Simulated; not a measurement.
**NaFeO2: relaxation of cell and atoms with PBEsol**

Crystal: NaFeO2.

```
Fe Na O
1.0
     1.50900    0.87122    5.33705
    -1.50900    0.87122    5.33705
     0.00000   -1.74245    5.33705
Fe Na O
1 1 2
Direct
  0.50000 0.50000 0.50000
  0.00000 0.00000 0.00000
  0.23486 0.23486 0.23486
  0.76514 0.76514 0.76514
```

The cell is a database's computed one.

```json
{
  "Program": "unnamed code",
  "Task": "relaxation of cell and atoms",
  "Functional": "PBEsol",
  "Potentials or basis": "all-electron LAPW, scalar-relativistic",
  "Basis error allowed": "0.002 eV/atom",
  "k mesh": "10 × 10 × 10",
  "Occupations": "fermi-dirac, width 0.05 eV",
  "Spin": "collinear spin, ferromagnetic start",
  "Starting moments": "[3.0, 0.0, 0.0, 0.0] μB",
  "Target pressure": "5 GPa"
}
```

```yaml
Relaxed_volume: 10.03 Å³/atom
Relaxed_cell: a = 5.549 Å, b = 5.549 Å, c = 5.549 Å, α = 30.96°, β = 30.96°, γ = 30.96°
Space_group_after_relaxing_to_0.05_Å: R-3m (No. 166)
Energy_change_on_relaxing_the_enthalpy_is_what_falls: +6.6 meV/atom
Ionic_steps: 5
Pressure_after_relaxing: 5.0 GPa
Largest_force_after_relaxing: 0.003 eV/Å
Net_moment: 4.50 μB per cell
Absolute_moment: 4.50 μB per cell
Site_moments: Fe +3.72; Na +0.01; O +0.29 μB
```

Forces on the atoms (eV/Å):
```
Fe   0.000  0.000  0.000
Na   0.000  0.000  0.000
O    0.000  0.000 -0.003
O    0.000  0.000  0.003
```

The path:
| step | energy change (eV) | largest force (eV/Å) | volume (Å³) |
| --- | --- | --- | --- |
| 1 | 0.0000 | 0.0983 | 42.10 |
| 2 | 0.0045 | 0.0852 | 41.12 |
| 3 | 0.0259 | 0.0107 | 40.15 |
| 4 | 0.0266 | 0.0030 | 40.12 |
| 5 | 0.0266 | 0.0030 | 40.12 |

Final structure:
```
Fe Na O
1.0
     1.48122    0.85518    5.27887
    -1.48122    0.85518    5.27887
     0.00000   -1.71036    5.27887
Fe Na O
1 1 2
Cartesian
  0.0000 0.0000 7.9183
  0.0000 0.0000 0.0000
  0.0000 0.0000 3.7276
  0.0000 0.0000 12.1090
```

It took 120 s on 4 threads of Intel(R) Xeon(R) Platinum 8259CL CPU @ 2.50GHz (Skylake/Cascade Lake), on a shared host, peak memory 1.1 GiB.

Caveat: a cell with one magnetic atom can't hold antiferromagnetic order, which such compounds often take.
